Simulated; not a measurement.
# Sr2MnO4: computed properties

All numbers below come from an electronic-structure code, DFT PBE, scalar-relativistic, plane waves, PAW.

Settings: cutoff 420 eV, Γ-centred mesh 14×14×14 on the computed 7-atom cell, Gaussian smearing of 0.10 eV; collinear spin from starting moments 0 0 2.6 0 0 0 0 μB.

The structure is relaxed at this level of theory with its symmetry kept. Whether it is the stable form of this composition wasn't checked.

Symmetry: I4/mmm, No. 139, tetragonal system. The conventional cell has a = 3.830 Å, b = 3.830 Å, c = 12.525 Å, α = 90.00°, β = 90.00°, γ = 90.00°. Sr (site symmetry 4mm) is surrounded by 9 O at 2.52 to 2.71 Å. Mn (site symmetry 4/mmm) is surrounded by 6 O at 1.91 to 1.94 Å. Around O (site symmetry mmm) lie 2 Mn at 1.91 Å. Around O (site symmetry 4mm) lie 1 Mn at 1.94 Å.

```
Volume per atom                                                   : 13.12 Å³
Formation energy from the elements' standard states (uncorrected) : -2.440 eV/atom
Kohn–Sham band gap                                                : none (metal)
Density of states at the Fermi level                              : 0.08 states/eV per cell (so small that it hangs on the mesh: a semimetal, or crossings between mesh points)
Löwdin character within 0.5 eV of the Fermi level                 : O 2p 51 %, Mn 3d 45 %
Bader charges (e)                                                 : Sr (2 in the cell) 1.55, Mn (1 in the cell) 1.83, O (2 in the cell) -1.18, O (2 in the cell) -1.29
Total moment                                                      : 3.00 μB per cell
Site moments (μB; atoms counted from 1 over the whole cell)       : Mn (atom 3) 2.36, O (atom 4) 0.07, O (atom 5) 0.07
```

The cell holds one magnetic atom, so it can only be ferromagnetic; an antiferromagnetic order may lie lower.

Only this magnetic start was tried.

Cost: 1 run of about 8 core-minutes, on Arm Neoverse V2 (shared hosts).